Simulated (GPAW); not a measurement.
# BaAlGeH (P3m1) in GPAW: convergence with smearing function

Aim: find how far smearing function must go before the results for BaAlGeH settle, at LDA. This setting moves, with any that are tied to it; all else stays.

Everything below comes from runs of GPAW 26.7.0. Logs are shortened: lines on timing, memory, paths and dates and some standing lists are left out, and cuts for length are marked. The log counts tension as positive stress, the text compression.

## 1. Starting point

It takes space group P3m1 (No. 156, trigonal). Conventional cell: a = 4.345 Å, b = 4.345 Å, c = 5.216 Å, α = 90.00°, β = 90.00°, γ = 120.00°. Ba (site symmetry 3m) is surrounded by 3 H at 2.60 Å. Around Ge (site symmetry 3m) lie 3 Al at 2.55 Å. Al (site symmetry 3m) is surrounded by 1 H at 1.73 Å. Around H (site symmetry 3m) lie 1 Al at 1.73 Å.

## 2. With smearing function fermi-dirac

Input file run.py:

```python
from ase.dft.bandgap import bandgap
from ase.io import read, write
from ase.units import GPa
from gpaw import GPAW, PW

atoms = read('POSCAR')

calc = GPAW(mode=PW(600),
            xc='LDA',
            kpts={'size': (6, 6, 4), 'gamma': True},
            occupations={'name': 'fermi-dirac', 'width': 0.1},
            nbands=20,
            convergence={'density': 1e-05, 'energy': 1e-05},
            maxiter=100,
            txt='gpaw.txt')
atoms.calc = calc
energy = atoms.get_potential_energy()
forces = atoms.get_forces()
stress = atoms.get_stress()
calc.write('gs.gpw')
write('result.traj', atoms)
print(f'Energy: {energy:.6f} eV')
print('Forces (eV/A):')
print(forces.round(4))
print('Stress (GPa):', (stress / GPa).round(3))
print('Fermi level:', round(calc.get_fermi_level(), 4), 'eV')
print(f'Gap: {bandgap(calc)[0]:.4f} eV, direct: {bandgap(calc, direct=True)[0]:.4f} eV')
```

Input file POSCAR:

```
BaAlGeH
1.0
    4.3448400000      0.0000000000      0.0000000000
   -2.1724200000      3.7627418154      0.0000000000
    0.0000000000      0.0000000000      5.2160600000
Ba Ge Al H
1 1 1 1
Direct
    0.0000000000      0.0000000000      0.0000000000
    0.3333333333      0.6666666667      0.4551000000
    0.6666666667      0.3333333333      0.5395000000
    0.6666666667      0.3333333333      0.8703000000
```

Potentials or basis: the program's PAW data sets (release 1.2.1) made for this functional, pw.

Started as:

```bash
> OMP_NUM_THREADS=1 python run.py
```

Run time: 11 s. Hardware: 1 thread of Intel Xeon 6975P-C (Granite Rapids), shared host; peak memory 0.2 GiB.

Results (log left out):

```
Free energy            : -17.3591 eV
Pressure               : -2.3 GPa
Largest force          : 0.104 eV/Å
Band gap on the k mesh : 0.77 eV, indirect (least direct gap 1.26 eV)
```

## 3. With smearing function gaussian

run.py, as its differences from that of step 2:

```diff
@@ -10,3 +10,3 @@
             kpts={'size': (6, 6, 4), 'gamma': True},
-            occupations={'name': 'fermi-dirac', 'width': 0.1},
+            occupations={'name': 'methfessel-paxton', 'order': 0, 'width': 0.1},
             nbands=20,
```

POSCAR is that of step 2.

Potentials or basis: the program's PAW data sets (release 1.2.1) made for this functional, pw.

Started as:

```bash
> OMP_NUM_THREADS=1 python run.py
```

Wall time 11 s (1 thread of Intel Xeon 6975P-C (Granite Rapids), shared host); peak memory 0.2 GiB.

Results (log left out):

```
Free energy            : -17.3589 eV
Pressure               : -2.3 GPa
Largest force          : 0.105 eV/Å
Band gap on the k mesh : 0.77 eV, indirect (least direct gap 1.26 eV)
```

## 4. With smearing function marzari-vanderbilt

run.py, as its differences from that of step 3:

```diff
@@ -10,3 +10,3 @@
             kpts={'size': (6, 6, 4), 'gamma': True},
-            occupations={'name': 'methfessel-paxton', 'order': 0, 'width': 0.1},
+            occupations={'name': 'marzari-vanderbilt', 'width': 0.1},
             nbands=20,
```

POSCAR is that of step 3.

Started as:

```bash
> OMP_NUM_THREADS=1 python run.py
```

Run time: 11 s. Hardware: 1 thread of Intel Xeon 6975P-C (Granite Rapids), shared host; peak memory 0.2 GiB.

It converged, with:

- Free energy: -17.3586 eV
- Pressure: -2.3 GPa
- Largest force: 0.106 eV/Å
- Band gap on the k mesh: 0.77 eV, indirect (least direct gap 1.26 eV)

## 5. With smearing function methfessel-paxton

run.py, as its differences from that of step 4:

```diff
@@ -10,3 +10,3 @@
             kpts={'size': (6, 6, 4), 'gamma': True},
-            occupations={'name': 'marzari-vanderbilt', 'width': 0.1},
+            occupations={'name': 'methfessel-paxton', 'width': 0.1},
             nbands=20,
```

POSCAR is that of step 4.

Started as:

```bash
> OMP_NUM_THREADS=1 python run.py
```

Run time: 11 s. Hardware: 1 thread of Intel Xeon 6975P-C (Granite Rapids), shared host; peak memory 0.2 GiB.

The run converged. Its results:

```
Free energy            : -17.3589 eV
Pressure               : -2.3 GPa
Largest force          : 0.105 eV/Å
Band gap on the k mesh : 0.77 eV, indirect (least direct gap 1.26 eV)
```

## 6. With smearing function tetrahedron-method

run.py, as its differences from that of step 5:

```diff
@@ -10,3 +10,3 @@
             kpts={'size': (6, 6, 4), 'gamma': True},
-            occupations={'name': 'methfessel-paxton', 'width': 0.1},
+            occupations={'name': 'tetrahedron-method'},
             nbands=20,
```

POSCAR is that of step 5.

Potentials or basis: the program's PAW data sets (release 1.2.1) made for this functional, pw.

Started as:

```bash
> OMP_NUM_THREADS=1 python run.py
```

It took 11 s on 1 thread of Intel Xeon 6975P-C (Granite Rapids), shared host; peak memory 0.2 GiB.

It converged, with:

- Free energy: -17.3589 eV
- Pressure: -2.3 GPa
- Largest force: 0.105 eV/Å
- Band gap on the k mesh: 0.77 eV, indirect (least direct gap 1.26 eV)

## 7. With smearing function improved-tetrahedron-method

run.py, as its differences from that of step 6:

```diff
@@ -10,3 +10,3 @@
             kpts={'size': (6, 6, 4), 'gamma': True},
-            occupations={'name': 'tetrahedron-method'},
+            occupations={'name': 'improved-tetrahedron-method'},
             nbands=20,
```

POSCAR is that of step 6.

Started as:

```bash
> OMP_NUM_THREADS=1 python run.py
```

Run time: 11 s. Hardware: 1 thread of Intel Xeon 6975P-C (Granite Rapids), shared host; peak memory 0.2 GiB.

The run converged. Its results:

* Free energy: -17.3589 eV
* Pressure: -2.3 GPa
* Largest force: 0.105 eV/Å
* Band gap on the k mesh: 0.77 eV, indirect (least direct gap 1.26 eV)

## 8. With smearing function fixed

run.py, as its differences from that of step 7:

```diff
@@ -10,3 +10,3 @@
             kpts={'size': (6, 6, 4), 'gamma': True},
-            occupations={'name': 'improved-tetrahedron-method'},
+            occupations={'width': 0.0},
             nbands=20,
```

POSCAR is that of step 7.

Potentials or basis: the program's PAW data sets (release 1.2.1) made for this functional, pw.

Started as:

```bash
> OMP_NUM_THREADS=1 python run.py
```

gpaw.txt:

```text
__  _  _
 | _ |_)|_||  |
 |__||  | ||/\| - 26.7.0

Input parameters:
  mode=PW(ecut=600.0),
  convergence={'density': 1e-05, 'energy': 1e-05},
  kpts=MonkhorstPack(size=(6, 6, 4), gamma=True),
  maxiter=100,
  nbands=20,
  occupations=Occupations(width=0.0),
  xc=XC(name='LDA')

Diagonalizing LCAO Hamiltonian
Converting LCAO to pw mode

             H

         Ge  Al

       Ba

Atoms  # Å, Bohr magnetons
|   | symbol |         x |        y |        z |    initial magnetic moments |
|---|--------|-----------|----------|----------|-----------------------------|
| 0 |     Ba |  0.000000 | 0.000000 | 0.000000 | ( 0.0000,  0.0000,  0.0000) |
| 1 |     Ge | -0.000000 | 2.508495 | 2.373829 | ( 0.0000,  0.0000,  0.0000) |
| 2 |     Al |  2.172420 | 1.254247 | 2.814064 | ( 0.0000,  0.0000,  0.0000) |
| 3 |      H |  2.172420 | 1.254247 | 4.539537 | ( 0.0000,  0.0000,  0.0000) |

Unit cell  # Å
| periodic |         x |        y |        z |  lengths |     angles |
|----------|-----------|----------|----------|----------|------------|
|      yes |  4.344840 | 0.000000 | 0.000000 | 4.344840 |  90.000000 |
|      yes | -2.172420 | 3.762742 | 0.000000 | 4.344840 |  90.000000 |
|      yes |  0.000000 | 0.000000 | 5.216060 | 5.216060 | 120.000000 |

Number of symmetries: 6
Symmetry operations  # r_c * U_cc + t_c -> r_c
|   | kind |            matrix            |
|---|------|------------------------------|
| 0 |  σ   |  1, 1, 0,  0,-1, 0,  0, 0, 1 |
| 1 |  E   |  1, 0, 0,  0, 1, 0,  0, 0, 1 |
| 2 |  C3  |  0, 1, 0, -1,-1, 0,  0, 0, 1 |
| 3 |  σ   |  0,-1, 0, -1, 0, 0,  0, 0, 1 |
| 4 |  σ   | -1, 0, 0,  1, 1, 0,  0, 0, 1 |
| 5 |  C3  | -1,-1, 0,  1, 0, 0,  0, 0, 1 |

BZ-sampling:
  Number of BZ points: 144
  Number of IBZ points: 24

  Monkhorst-Pack size: [6, 6, 4]
  Monkhorst-Pack shift: [0.08333333333333333, 0.08333333333333333, 0.125]

K-points  # in reciprocal-cell coordinates
|     |                                coordinates |     weight |
[... 135 lines left out ...]
density mixing:
  MSR1-Mixer
  Pratt-step length: 0.05
  Maximum mixing coefficient: 0.75
  Old densities: 10
  SVD Regularization: 0.005
  Good broyden scale: 1.0
  Trust region scale: 1.0
  Backstep threshold: 4.0
  History deletion threshold: 6.0
  Fourier metric: weight=20.0, sigma=0.015

occupation numbers:
  # Zero width

poisson solver:
  ecut: 4800.0  # eV

xc functional:
  name: None

convergence criteria:
- Maximum integral of absolute [dens]ity change: 1e-05 electrons / valence electron
- Maximum [total energy] change in last 3 cyles: 1e-05 eV / valence electron
- Maximum integral of absolute [eigenst]ate change: 4e-08 eV^2 / valence electron
maximum number of iterations: 100

SCF iterations
|iter     | |      energy | eigst |  dens |
|---------|-|-------------|-------|-------|
|iter:   1| |  -18.021152 | -0.26 |       |
|iter:   2| |  -17.926180 | -2.27 | -0.96 |
|iter:   3| |  -17.388853 | -1.96 | -1.00 |
|iter:   4| |  -17.360248 | -3.06 | -1.56 |
|iter:   5| |  -17.358998 | -4.50 | -2.18 |
|iter:   6| |  -17.358871 | -5.44 | -2.46 |
|iter:   7| |  -17.358870c| -6.68 | -3.28 |
|iter:   8| |  -17.358870c| -8.00c| -3.74 |
|iter:   9| |  -17.358870c| -7.72c| -4.13 |
|iter:  10| |  -17.358870c| -8.79c| -5.14c|

Converged in 10 steps
Energy contributions relative to reference atoms: (reference = -284716.141532)

Energy contributions:
  Kinetic:          20.814652
  Coulomb:         -16.459585
  Zero:             -0.055981
  External:          0.000000
  Xc:              -21.657957
  Entropy:           0.000000
  Spinorbit:         0.000000
  ----------------------------
  Free energy:     -17.358870
  Extrapolated:    -17.358870

dipole moment: (-12.729052, -22.917227, -31.162258)  # |e|*Ang

Fermi level: 6.396
Eigenvalues  # (at kpt = [0.000, 0.000, 0.000])
| band index |      eig [eV] | occ [0-2] |
|------------|---------------|-----------|
|          0 |       -21.341 |     2.000 |
|          1 |        -6.712 |     2.000 |
|          2 |        -6.340 |     2.000 |
|          3 |        -6.340 |     2.000 |
|          4 |        -3.286 |     2.000 |
|          5 |         1.732 |     2.000 |
[... 9 lines left out ...]
|         15 |        10.350 |     0.000 |
|         16 |        10.434 |     0.000 |
|        ... |               |           |
|         19 |        13.712 |     0.000 |

Gap: 0.772 eV
Transition (v -> c):
  (s=0, k=2, n=8, [0.00, 0.00, 0.50]) -> (s=0, k=21, n=9, [0.50, 0.50, 0.00])
Direct/indirect transitions are different
Direct gap: 1.260 eV
Transition at: (s=0, k=2, n=8, [0.00, 0.00, 0.50])

Forces  # eV/Ang
|       x |       y |        z |
|---------|---------|----------|
| 0.00000 | 0.00000 |  0.01565 |  # Ba   0
| 0.00000 | 0.00000 | -0.03851 |  # Ge   1
| 0.00000 | 0.00000 | -0.08173 |  # Al   2
| 0.00000 | 0.00000 |  0.10461 |  # H    3

Stress tensor  # eV/Ang^3
|         x |         y |        z |
|-----------|-----------|----------|
|  0.014280 | -0.000000 | 0.000000 |
| -0.000000 |  0.014280 | 0.000000 |
|  0.000000 |  0.000000 | 0.014646 |

# Writing to gs.gpw (mode='')
```

stdout:

```text
Energy: -17.358870 eV
Forces (eV/A):
[[ 0.      0.      0.0157]
 [ 0.      0.     -0.0385]
 [ 0.      0.     -0.0817]
 [ 0.      0.      0.1046]]
Stress (GPa): [ 2.288  2.288  2.347  0.     0.    -0.   ]
Fermi level: 6.3958 eV
Gap: 0.7718 eV, direct: 1.2598 eV
```

Run time: 11 s. Hardware: 1 thread of Intel Xeon 6975P-C (Granite Rapids), shared host; peak memory 0.2 GiB.

What came out:

* Free energy: -17.3589 eV
* Pressure: -2.3 GPa
* Largest force: 0.105 eV/Å
* Band gap on the k mesh: 0.77 eV, indirect (least direct gap 1.26 eV)

## 9. Result

| smearing function | energy less the tightest run, at zero smearing (meV/atom) | SCF cycles | CPU time (s) | peak memory (GiB) |
| --- | --- | --- | --- | --- |
| fermi-dirac | 0.14 | 10 | 11 | 0.2 |
| gaussian | 0.00 | 10 | 11 | 0.2 |
| marzari-vanderbilt | 0.07 | 10 | 11 | 0.2 |
| methfessel-paxton | 0.00 | 10 | 11 | 0.2 |
| tetrahedron-method | 0.00 | 10 | 11 | 0.2 |
| improved-tetrahedron-method | 0.00 | 10 | 11 | 0.2 |
| fixed | 0.00 | 10 | 11 | 0.2 |

Against the tightest run, the energy stays within 1 meV/atom from fermi-dirac on. The tightest run that finished is the yardstick and may itself not be fully converged.

Caveats: spin-orbit coupling is left out, which moves the levels of the heavy elements.
